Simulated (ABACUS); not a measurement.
Runs of ABACUS 3.10.1 on ScS. The structure is cubic, space group Fm-3m (No. 225). Conventional cell: a = 5.166 Å, b = 5.166 Å, c = 5.166 Å, α = 90.00°, β = 90.00°, γ = 90.00°. Sc (site symmetry m-3m) has 6 S at 2.58 Å as nearest neighbours. S (site symmetry m-3m) is surrounded by 6 Sc at 2.58 Å. 

```tsv
task	potentials or basis	cell	gap on the mesh (eV)	pressure (GPa)	V0 of scaled cells (Å³/atom)	B0 (GPa)
equation of state	PseudoDojo NC SR 0.4.1 PBE standard, TZDP LCAO (the cutoffs set its grid)	as given	-	-	17.80	(b)
single point	PseudoDojo NC SR 0.4.1 PBE standard, DZP LCAO (the cutoffs set its grid)	as given	none	3.7	-	-
single point	PseudoDojo NC SR 0.4.1 PBE standard, DZP LCAO (the cutoffs set its grid)	atoms moved at random, drawn with an rms of 0.05 Å	none	4.0	-	-
single point	PseudoDojo NC SR 0.4.1 PBE standard, TZDP LCAO (the cutoffs set its grid)	as given	none	3.4	-	-
equation of state	PseudoDojo NC SR 0.4.1 PBE standard, DZP LCAO (the cutoffs set its grid)	as given	-	-	(a)	99
```

Alike in all rows: level PBE; no spin polarisation; k mesh 9 × 9 × 9; cutoff (eV) 1361; smearing fermi-dirac 0.05 eV.

Task: Estimate the missing entries.

Result: (a) 17.84; (b) 97.

Caveats: the atomic orbitals were generated for these runs and aren't a published set; the basis of atomic orbitals isn't converged, which shifts pressures, moduli and gaps.

A gap of «none» marks a metal or a gap under the smearing width.

Wall times with 2 atoms in the input: PBE single point (3 runs), 6.5 to 13 s each; PBE equation of state (2 runs), 40 to 78 s each. They ran on 4 MPI ranks of AMD EPYC 7B13 (Zen 3). Launch command: `OMP_NUM_THREADS=1 mpirun -np 4 abacus > log`. Each time covers all that its run computed. The hosts were shared with other jobs.
